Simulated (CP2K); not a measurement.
TlBiSe2:

```
CELL_PARAMETERS angstrom
7.97776 0.00000 0.00000
6.82842 4.12521 0.00000
6.82842 1.90249 3.66031
ATOMIC_POSITIONS crystal
Bi 0.00000 0.00000 0.00000
Tl 0.50000 0.50000 0.50000
Se 0.26120 0.26120 0.26120
Se 0.73880 0.73880 0.73880
```

The cell comes from a database or a generator and needn't be the stable form of this composition.

Base run:

```yaml
Program: CP2K 2026.2
Functional: vdW-DF2
Potentials_or_basis: POTENTIAL_UZH Bi GTH-PBE-q5, Tl GTH-PBE-q13, Se GTH-PBE-q6; TZVP-MOLOPT-PBE-GTH basis
Density_cutoff: 9184 eV
k_mesh: 7 × 7 × 7
Occupations: fermi-dirac, width 0.05 eV
Spin: no spin polarisation
```

Its results: band gap on the k mesh 0.32 eV, direct; pressure 5.3 GPa; largest force 0.318 eV/Å.

Question: After a change of settings the same cell gave: band gap on the k mesh 0.09 eV, direct; pressure -1.0 GPa; largest force 0.347 eV/Å. Which change was it?
A. functional from vdW-DF2 to AM05
B. functional from vdW-DF2 to LDA
C. functional from vdW-DF2 to OLYP
D. functional from vdW-DF2 to TASK

Answer: B.

Caveats: the potentials were made for another functional, which shifts forces and pressure; spin-orbit coupling is left out, which as a rule narrows the gap of such compounds by several tenths of an eV; an odd mesh through Γ misses points on the zone boundary, where band edges often lie; the basis of atomic orbitals isn't converged, which shifts pressures, moduli and gaps.

Timing: 7 timed runs behind this (inputs of 4 atoms) needed 2.3 to 5.7 min of wall time each (median 2.6 min), on one thread of Arm Neoverse V2. Launch command: `OMP_NUM_THREADS=1 cp2k.psmp -i tlbise2_charges.inp -o tlbise2_charges.out`. The hosts were shared with other jobs, which can slow a run.
